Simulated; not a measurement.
Bulk crystal (TiRu) after relaxation:

```xyz
2
Lattice="-3.0813 0.0000 0.0000 0.0000 -3.0813 0.0000 0.0000 0.0000 3.0813" Properties=species:S:1:pos:R:3 pbc="T T T"
Ti   -1.5407   -1.5407    1.5407
Ru    0.0000    0.0000    0.0000
```

Miller indices refer to the conventional cell of Pm-3m (No. 221), a = 3.081 Å, b = 3.081 Å, c = 3.081 Å, α = 90.00°, β = 90.00°, γ = 90.00°.

The (100) slab of 7 planes, 9.2 Å thick with 15 Å of vacuum as cut; outer planes Ru (top) and Ru (bottom).

All numbers below come from DFT PBE, scalar-relativistic, plane waves, PAW. Cutoff 420 eV; k points 11×11×1 on the computed 7-atom cell (Γ-centred); Gaussian smearing, width 0.10 eV; no spin polarisation. The cell repeats along c with a dipole correction in the vacuum.

The slab isn't stoichiometric (Ti3Ru4), so its surface energy depends on the chemical potentials; it is given with the excess atoms taken from the element's standard state, a limit at which the compound may itself be unstable, so the figure can be too low.

Results for the relaxed slab:

```json
{"Surface energy with the excess atoms taken from the elements": "2.65 J/m²", "Work function": "4.06 eV"}
```

Relaxation lowers the energy by 0.466 J/m² a face; the largest move is 0.194 Å.

| plane (bottom to top) | atoms | spacing to next, bulk (Å) | relaxed (Å) | change (%) |
| --- | --- | --- | --- | --- |
| 1 | Ru | 1.541 | 1.290 | -16.3 |
| 2 | Ti | 1.541 | 1.628 | +5.7 |
| 3 | Ru | 1.541 | 1.510 | -2.0 |
| 4 | Ti | 1.541 | 1.510 | -2.0 |
| 5 | Ru | 1.541 | 1.628 | +5.7 |
| 6 | Ti | 1.541 | 1.290 | -16.3 |
| 7 | Ru |  |  |  |

Timing: 6 of the runs behind this (inputs of 2 to 7 atoms) took 1.9 s to 2.9 min of wall time each (median 14 s), on 1 to 4 threads of Intel Xeon Platinum 8259CL (Skylake/Cascade Lake), where recorded. For example: PBE single point (2 runs, 2 to 7 atoms), 1.9 to 37 s each on one thread; PBE cell relaxation (2 atoms), 22 s on one thread; PBE relaxation (7 atoms), 2.9 min on one thread. Each time covers all that its run computed. Some hosts were shared, and the program was a development build.
